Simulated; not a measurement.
**YbS: the effect of Hubbard term**

YbS:

```
Yb S
1.0
     0.00000    2.83850    2.83850
     2.83850    0.00000    2.83850
     2.83850    2.83850    0.00000
Yb S
1 1
Direct
  0.50000 0.50000 0.50000
  0.00000 0.00000 0.00000
```

Alike in all runs:

* Program: an electronic-structure code
* Task: projected density of states
* Functional: PBEsol
* Potentials or basis: built-in PAW
* Cutoff: 420 eV
* Density cutoff: 1680 eV
* k mesh: 8 × 8 × 8
* Occupations: fermi-dirac, width 0.05 eV
* Spin: collinear spin, ferromagnetic start
* Starting moments: [1.0, 0.0] μB
* Hubbard projectors: ortho-atomic (the default)
* Double counting: fll (the default)

One run gave: gap on the mesh 0.84 eV; pressure -2.4 GPa. Which Hubbard term did it use?
A. none
B. Yb f U = 8 eV
C. Yb f U = 6 eV
D. Yb f U = 5 eV
E. Yb f U = 3 eV

C.

```tsv
Hubbard term	gap on the mesh (eV)	pressure (GPa)
none	none	-6.3
Yb f U = 1 eV	none	-5.5
Yb f U = 2 eV	none	-4.7
Yb f U = 3 eV	none	-3.9
Yb f U = 4 eV	0.30	-3.3
Yb f U = 5 eV	0.58	-2.8
Yb f U = 6 eV	0.84	-2.4
Yb f U = 8 eV	1.26	-1.8
```

Caveats: spin-orbit coupling is left out, which moves the levels of the heavy elements; the PAW data sets come from PBE, with cores solved anew for the run's functional, which leaves a small shift of forces and pressure; the density of states is complete only up to the lowest level of the last band computed; the magnetic or orbital state may not be the lowest (some runs); without U or exact exchange the f levels are misplaced, which can close gaps and shift moments and volumes (some runs).

A k mesh can miss the band edges.

A gap of «none» marks a metal or a gap under the smearing width.

Not every run made on this cell is shown here.

Cost: 8 timed runs behind this (inputs of 2 atoms) took 5.6 to 36 s of wall time each (median 26 s), on 2 threads of Arm Neoverse V2. Launch command: `dft run input.yaml --threads 2 --pin off --max-ram 5632MiB --backend cpu --events-out ev --progress --plain --runs-dir out`. The hosts were shared, and the program was a development build.
